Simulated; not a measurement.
CuO (Tenorite):

```
Cu O
1.0
     2.34465   -1.71340    0.00000
     2.34465    1.71340    0.00000
    -0.86055    0.00000    5.05944
Cu O
2 2
Direct
  0.49680 0.00320 0.50000
  0.00320 0.49680 0.00000
  0.40560 0.57140 0.75370
  0.57140 0.40560 0.25370
```

| Item | Value |
| --- | --- |
| Program | unnamed code |
| Task | single point |
| Functional | PBEsol |
| Potentials or basis | built-in PAW |
| Cutoff | 420 eV (not typed: the program's choice for these potentials) |
| k mesh | 10 × 10 × 5 |
| Occupations | fermi-dirac, width 0.05 eV |
| Spin | no spin polarisation |

On this cell: pressure -2.7 GPa; largest force 0.757 eV/Å; band gap on the k mesh none (metal or under the smearing width).

The same run follows on a disturbed copy (atoms moved at random, drawn with an rms of 0.05 Å):

```
Cu O
1.0
     2.34465   -1.71340    0.00000
     2.34465    1.71340    0.00000
    -0.86055    0.00000    5.05944
Cu O
2 2
Direct
  0.50570 0.99000 0.49524
  0.01154 0.50101 0.99728
  0.40012 0.57752 0.76099
  0.57635 0.41408 0.25814
```

Problem. What changes?

Solution. The energy (extrapolated to zero smearing) moves by +18.8 meV/atom; pressure -1.9 GPa; largest force 1.552 eV/Å; band gap on the k mesh none (metal or under the smearing width).

Forces on the atoms (eV/Å):
```
Cu  -0.206  0.227  0.818
Cu  -1.060  0.486  0.769
O    0.861 -0.829 -0.991
O    0.406  0.116 -0.596
```

Stress tensor (GPa, compression positive):
```
-1.76  0.01 -2.04
 0.01 -0.28  0.66
-2.04  0.66 -3.60
```

Caveats: the run has no spin polarisation; semilocal functionals often make such compounds metallic where correlation or magnetic order opens a gap, which also shifts bond lengths; the PAW data sets come from PBE, with cores solved anew for the run's functional, which leaves a small shift of forces and pressure.

Cost: of two timed runs behind this (PBEsol single point; inputs of 4 atoms), the shorter took 9.9 s of wall time and the longer 15 s, on one thread of Intel Xeon at 2.3 GHz. Launch command: `dft run input.yaml --threads 1 --pin off --max-ram 3584MiB --backend cpu --events-out ev --progress --plain --runs-dir out`. The hosts were shared with other jobs. The program was a development build.
